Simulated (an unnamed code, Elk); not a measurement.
# La₃In by two all-electron programs

```
La In
1.0
     5.08540    0.00000    0.00000
     0.00000    5.08540    0.00000
     0.00000    0.00000    5.08540
La In
3 1
Direct
  0.00000 0.50000 0.50000
  0.50000 0.00000 0.50000
  0.50000 0.50000 0.00000
  0.00000 0.00000 0.00000
```

Atoms are numbered in the order listed.

The cell is COD entry 1538828, as deposited and not checked against the literature; nothing was relaxed.

Spin–orbit coupling is left out, though it moves levels of the heavy atoms by tenths of an eV or more.

All numbers are computed: DFT, PBE, all-electron LAPW, scalar-relativistic (unnamed code); DFT, PBE, all-electron APW+lo, Dirac cores, scalar-relativistic bands (Elk 11.2.3 with local patches).

For LAPW: a Γ-centred 7×7×7 k mesh, Fermi–Dirac smearing of 0.05 eV, basis error target 1 meV/atom, no spin polarisation. Elk uses a Γ-centred 7×7×7 k mesh, Fermi–Dirac smearing of 0.0816 eV, R·Kmax = 8 on the mean sphere radius, lmax = 10; local orbitals for empty d or f shells were added to the species files.

Levels are in eV from the Fermi level of each run, named by the unnamed code's filling and matched by band index.

Q: Give the gap or its absence and band levels at some symmetry points as each program finds them.

A: Gap: none: bands cross the Fermi level, a metal.
```json
{"quantity": "third level below zero at X (0.000, 0.500, 0.000)", "unnamed code": "-0.721", "Elk": "-0.713", "difference": "+0.008"}
{"quantity": "highest filled level at X (0.000, 0.500, 0.000)", "unnamed code": "-0.548", "Elk": "-0.536", "difference": "+0.012"}
{"quantity": "lowest empty level at X (0.000, 0.500, 0.000)", "unnamed code": "0.596", "Elk": "0.611", "difference": "+0.015"}
{"quantity": "third empty level at X (0.000, 0.500, 0.000)", "unnamed code": "1.091", "Elk": "1.117", "difference": "+0.026"}
{"quantity": "third level below zero at Γ (0.000, 0.000, 0.000)", "unnamed code": "-0.845", "Elk": "-0.834", "difference": "+0.011"}
{"quantity": "lowest empty level at Γ (0.000, 0.000, 0.000)", "unnamed code": "0.794", "Elk": "0.811", "difference": "+0.017"}
{"quantity": "third level below zero at R (0.500, 0.500, 0.500)", "unnamed code": "-1.103", "Elk": "-1.093", "difference": "+0.010"}
{"quantity": "lowest empty level at R (0.500, 0.500, 0.500)", "unnamed code": "0.256", "Elk": "0.270", "difference": "+0.014"}
```

Q: How closely do the listed levels (all under 8 eV) agree, and where least?

A: On average within 14 meV; the largest difference is 26 meV, for the third empty level at X (0.000, 0.500, 0.000). Mesh, smearing or basis can differ between the runs, so the differences give a measure of numerical error and don't rank the programs.

Wall time of the runs with 4 atoms in the input: unnamed code, 66 s on one thread of Arm Neoverse V1. The hosts were shared, and the unnamed code was a development build.
